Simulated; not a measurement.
Crystal: PbO (Litharge).

```
Pb O
1.0
     3.99000    0.00000    0.00000
     0.00000    3.99000    0.00000
     0.00000    0.00000    5.01000
Pb O
2 2
Direct
  0.50000 0.00000 0.76000
  0.00000 0.50000 0.24000
  0.50000 0.50000 0.00000
  0.00000 0.00000 0.00000
```

Base run:

- Program: an electronic-structure code
- Functional: HSE06 form with a typed share of exact exchange
- Potentials or basis: built-in PAW
- Cutoff: 420 eV (not typed: the program's choice for these potentials)
- k mesh: 4 × 4 × 3
- Occupations: fermi-dirac, width 0.05 eV
- Spin: no spin polarisation

Its results: band gap on the k mesh 1.54 eV, indirect (least direct gap 2.76 eV); pressure 0.6 GPa; largest force 0.402 eV/Å.

**Question.** The run is repeated on the same cell with these changes: share of exact exchange from 0.15 to 0.05. What comes out?

**Answer.** Band gap on the k mesh 1.28 eV, indirect (least direct gap 2.32 eV); pressure 2.2 GPa; largest force 0.145 eV/Å.

Caveats: odd divisions of the mesh miss points on the zone boundary, where band edges often lie, so the gap on the mesh can be too wide; spin-orbit coupling is left out, which as a rule narrows the gap of such compounds by several tenths of an eV; the PAW data sets come from PBE, with cores solved anew for the run's functional, which leaves a small shift of forces and pressure; the thresholds are loose for stress.

A k mesh can miss the band edges.

Cost: of two timed runs behind this (inputs of 4 atoms), the shorter took 9 s of wall time and the longer 9.2 s, on 2 threads of AMD EPYC 9R45 (Zen 5). Launch command: `dft run input.yaml --threads 2 --pin off --max-ram 5632MiB --backend cpu --events-out ev --progress --plain --runs-dir out`. The hosts were shared, so the times are rough. The program was a development build.
